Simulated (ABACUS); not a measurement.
A run of ABACUS 3.10.1 is set up as follows.

The input run_abacus.py:

```python
"""ABACUS run from a structure file: ASE reads it, the script writes STRU, KPT and INPUT."""
import re
import subprocess
from ase.io import read
from ase.units import Bohr

atoms = read("InP.cif")
atoms = atoms[(-atoms.numbers).argsort(kind="stable")]  # ABACUS lists atoms element by element
pseudo = {'In': 'In_ONCV_PBE-1.2.upf', 'P': 'P_ONCV_PBE-1.2.upf'}
orbital = {}
magmoms = None
kmesh = [5, 5, 5]
params = {
    'suffix': 'InP',
    'calculation': 'scf',
    'basis_type': 'pw',
    'pseudo_dir': './',
    'symmetry': 1,
    'dft_functional': 'MGGA_X_MS2+GGA_C_REGTPSS',
    'ecutwfc': 82,
    'pseudo_rcut': 7,
    'nspin': 1,
    'nbands': 19,
    'ks_solver': 'dav',
    'smearing_method': 'fd',
    'smearing_sigma': 0.00367493,
    'scf_thr': 1e-08,
    'scf_nmax': 100,
    'mixing_type': 'broyden',
    'mixing_beta': 0.7,
    'cal_force': 1,
    'cal_stress': 1,
    'mixing_tau': 1,
    'out_chg': 1,
    'kpar': 4,
}

symbols = atoms.get_chemical_symbols()
elements = list(dict.fromkeys(symbols))
lines = ["ATOMIC_SPECIES"] + [f"{e} {atoms.get_masses()[symbols.index(e)]:.4f} {pseudo[e]}" for e in elements]
if orbital:
    lines += ["", "NUMERICAL_ORBITAL"] + [orbital[e] for e in elements]
lines += ["", "LATTICE_CONSTANT", f"{1 / Bohr:.10f}", "", "LATTICE_VECTORS"]
lines += [" ".join(f"{x:.10f}" for x in v) for v in atoms.cell]
lines += ["", "ATOMIC_POSITIONS", "Direct"]
for e in elements:
    lines += ["", e, "0.0", str(symbols.count(e))]
    for i, p in enumerate(atoms.get_scaled_positions(wrap=False)):
        if symbols[i] == e:
            mag = "" if magmoms is None else " mag " + " ".join(str(x) for x in (magmoms[i] if isinstance(magmoms[i], list) else [magmoms[i]]))
            lines.append(" ".join(f"{x:.10f}" for x in p) + " 1 1 1" + mag)
open("STRU", "w").write("\n".join(lines) + "\n")
open("KPT", "w").write("K_POINTS\n0\nGamma\n%d %d %d 0 0 0\n" % tuple(kmesh))
open("INPUT", "w").write("INPUT_PARAMETERS\n" + "".join(f"{k:<20s}{v}\n" for k, v in params.items()))

done = subprocess.run(['mpirun', '-np', '4', 'abacus'])
if done.returncode:
    raise SystemExit(done.returncode)
log = open("OUT.InP/running_scf.log").read()
print("final energy (eV):", re.findall(r"FINAL_ETOT_IS (\S+)", log))
```

Contents of InP.cif:

```cif
data_InP
_cell_length_a 4.14435284
_cell_length_b 4.14435284
_cell_length_c 4.14435284
_cell_angle_alpha 60.00000000
_cell_angle_beta 60.00000000
_cell_angle_gamma 60.00000000
_space_group_name_H-M_alt 'P1'
_space_group_name_Hall 'P 1'
_space_group_IT_number 1
loop_
_space_group_symop_operation_xyz
'x,y,z'
loop_
_atom_site_label
_atom_site_type_symbol
_atom_site_symmetry_multiplicity
_atom_site_Wyckoff_symbol
_atom_site_fract_x
_atom_site_fract_y
_atom_site_fract_z
_atom_site_occupancy
In1 In 1 a 0.0000000000 0.0000000000 0.0000000000 1
P1 P 1 a 0.7500000000 0.7500000000 0.7500000000 1
```

Potentials or basis: SG15 ONCV 1.2 PBE, plane waves.

Command:

```bash
$ OMP_NUM_THREADS=1 python run_abacus.py > log
```

**Question.** Estimate the pressure.

**Answer.** 33.2 GPa.

**Question.** Predict the band gap on the k mesh.

**Answer.** 1.21 eV, direct.

Caveat: the pressure on the cell as given is tens of GPa; the potentials were made for another functional, which shifts forces and pressure; spin-orbit coupling is left out, which moves the levels of the heavy elements.

**Experimental background.**

From a printed reference work, data compilation, for a bulk crystal of InP at 1.6 K: band gap 1.4236 eV (direct).

A measured gap of InP is 1.4236 eV (direct; 1.6 K; a printed reference work, data compilation); the calculated 1.21 eV misses it by -0.21 eV. Spin-orbit coupling on In is left out. The value is that of MS2, without temperature or zero-point motion.

Time and hardware: the MS2 band structure behind this (2 atoms in its input) needed 24 s of wall time on 4 MPI ranks of Intel Xeon 6975P-C (Granite Rapids). The host was shared with other jobs, which can slow a run.
